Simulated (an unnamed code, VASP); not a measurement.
# One calculation of MgF2, two programs

```
CELL_PARAMETERS angstrom
4.76150 0.00000 0.00000
0.00000 4.76150 0.00000
0.00000 0.00000 4.76150
ATOMIC_POSITIONS crystal
Mg 0.00000 0.00000 0.00000
Mg 0.50000 0.00000 0.50000
Mg 0.50000 0.50000 0.00000
Mg 0.00000 0.50000 0.50000
F 0.34510 0.34510 0.34510
F 0.15490 0.65490 0.84510
F 0.84510 0.15490 0.65490
F 0.65490 0.84510 0.15490
F 0.65490 0.65490 0.65490
F 0.84510 0.34510 0.15490
F 0.15490 0.84510 0.34510
F 0.34510 0.15490 0.84510
```

Alike in both runs: functional PBE; k mesh 4 × 4 × 4; occupations fermi-dirac, width 0.02 eV; no spin polarisation.

The unnamed code relaxed the structure, and its values are those at the end. VASP's run is a single point on that final structure, the one shown.

|  | VASP | unnamed code |
| --- | --- | --- |
| version | VASP 6.6.1 | unnamed code |
| potentials or method | VASP PAW PBE potentials, release 64 (Mg, F) | plane-wave PAW, scalar-relativistic |
| plane-wave cutoff (eV) | 520 | 420 |
| valence electrons in the cell | 64 | 96 |

|  | VASP | unnamed code | unnamed code less VASP |
| --- | --- | --- | --- |
| gap on the k mesh at the Fermi level (eV) | 7.89 | 7.94 | +0.044 |
| pressure (GPa) | 20.9 | 21.9 | +0.97 |
| rms of the force components (eV/Å) | 0.006 | 0.004 | -0.0026 |

The two sets of potentials don't hold the same shells in valence. The unnamed code warned: «stress_scf_threshold_loose».

Caveats: so large a pressure means that the cell lies far from this level's equilibrium, or that cutoff or potentials fall short (VASP).

Cost of the runs:

- unnamed code: 9.8 s of wall time on 1 thread of an Arm Neoverse V1, started by `dft run input.yaml --threads 1 --pin off --max-ram 2560MiB --backend cpu --events-out ev --progress --plain --runs-dir out`.

Each run was timed once on a host shared with other jobs, which can slow it. The unnamed code's time covers its whole relaxation, of 2 steps. The unnamed code was a development build. These times show the scale of the cost.
